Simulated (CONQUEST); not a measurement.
## BeTe under changes of volume

One of the cells (21.254 Å³/atom); the others are scaled copies at fixed shape and fractional positions:

```
Te Be
1.0
     3.91737    0.00000    0.00000
     0.00000    3.91737    0.00000
     0.00000    0.00000    5.54000
Te Be
2 2
Direct
  0.00000 0.50000 0.25000
  0.50000 0.00000 0.75000
  0.00000 0.00000 0.00000
  0.50000 0.50000 0.50000
```

- Program: CONQUEST 1.3
- Functional: PBE
- Potentials or basis: PseudoDojo NC PBE, DZP, grid of 40 × 40 × 60 points
- k mesh: 7 × 7 × 5
- Occupations: fermi-dirac, width 0.05 eV
- Spin: no spin polarisation

| volume (Å³/atom) | energy over the lowest point (meV/atom) | pressure (GPa) | gap on the mesh (eV) |
| --- | --- | --- | --- |
| 19.979 | 85.61 | 10.6 | 1.76 |
| 20.404 | ? | ? | ? |
| 20.829 | 39.99 | 6.8 | 1.88 |
| 21.254 | 24.09 | 5.2 | 1.93 |
| 21.679 | 12.21 | 3.7 | 1.98 |
| 22.104 | 4.17 | 2.3 | 2.03 |
| 22.529 | 0.00 | 1.0 | 2.08 |

Problem. What does the run at 20.404 Å³/atom give?

Solution. Energy over the lowest point 60.13 meV/atom; pressure 8.6 GPa; gap on the mesh 1.82 eV.

Worked out: A Birch-Murnaghan fit of order 3 (a polynomial in V^(-2/3)) to the other rows has its minimum at 22.85 Å³/atom, just outside them, with B0 = V·E''(V) = 67 GPa (rough, since the energies scatter). It gives 60.47 meV/atom at 20.404 Å³/atom, against the run's 60.13, and -dE/dV = 8.6 GPa, against 8.6. A straight line through the other rows of the gap, of slope 2.64 eV per unit of ln V, gives 1.82 eV, against the run's 1.82.

Energies are extrapolated to zero smearing.

Caveats: spin-orbit coupling is left out, which moves the levels of the heavy elements; an odd mesh through Γ misses points on the zone boundary, where band edges often lie; the basis of atomic orbitals isn't converged, which shifts pressures, moduli and gaps; the run breaks the cell's symmetry a little (some runs).

Run times: 7 timed runs behind this (PBE equation of state) took 50 to 64 s of wall time each (median 57 s), on one thread of Intel Xeon Platinum 8375C (Ice Lake). Launch command: `Conquest`. The hosts were shared with other jobs, which can slow a run.
